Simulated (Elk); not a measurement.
Deep levels in FeI2

```
Fe I
1.0
     4.04000    0.00000    0.00000
    -2.02000    3.49874    0.00000
     0.00000    0.00000    6.75000
Fe I
1 2
Cartesian
  0.0000 0.0000 0.0000
  0.0000 2.3325 1.6875
  2.0200 1.1662 5.0625
```

Atom numbers follow the list: Fe1, I2, I3.

The conventional cell has a = 4.040 Å, b = 4.040 Å, c = 6.750 Å, α = 90.00°, β = 90.00°, γ = 120.00°. Fe (atom 1) has 6 I at 2.88 Å as nearest neighbours. Around I (atom 2) lie 3 Fe at 2.88 Å.

The cell comes from COD entry 9009103, which wasn't checked; take it as a given geometry. Its inner coordinates are ideal values, not refined ones.

Runs of this kind can end on a higher state of the open shell or of the magnetic order, so this needn't be the ground state of the method.

All numbers below come from DFT, PBE, all-electron APW+lo, Dirac cores, scalar-relativistic bands (Elk 11.2.3 with local patches).

The runs use a Γ-centred 8×8×5 k mesh, Fermi–Dirac smearing of 0.0272 eV, R·Kmax = 8 on the mean sphere radius, lmax = 10, spin-polarised from start moments Fe1 up, ending with a cell moment of 4.00 μB; no run of a second program bears this one out, and levels, gaps and moments can depend on Elk's basis and start.

Levels are Kohn–Sham eigenvalues in eV below the Fermi level. Cores are solved by the Dirac equation on point nuclei, without Breit or QED terms; the bands are scalar-relativistic. These are initial-state values: measured binding energies are usually larger (except deep s levels of the heaviest atoms), while splittings and shifts carry over better.

Fe1 (sphere radius 2.40 bohr, 24.56 e inside): 1s 6991.3, 2s 812.96, 2p1/2 700.10, 2p3/2 687.61
I2 (sphere radius 2.60 bohr, 50.93 e inside): 1s 32955.9, 2s 5085.8, 2p1/2 4771.2, 2p3/2 4472.5, 3s 1022.36, 3p1/2 892.35, 3p3/2 836.12, 3d3/2 607.17, 3d5/2 595.34, 4s 175.20, 4p1/2 129.84, 4p3/2 118.90

(1) What are the spin–orbit splittings of the core shells of I2?

Results:

(1) 2p 298.7 eV, 3p 56.2 eV, 3d 11.8 eV, 4p 10.9 eV.

Time and hardware: the Elk run behind this (3 atoms in its input) took 6 min on one thread (processor not recorded).
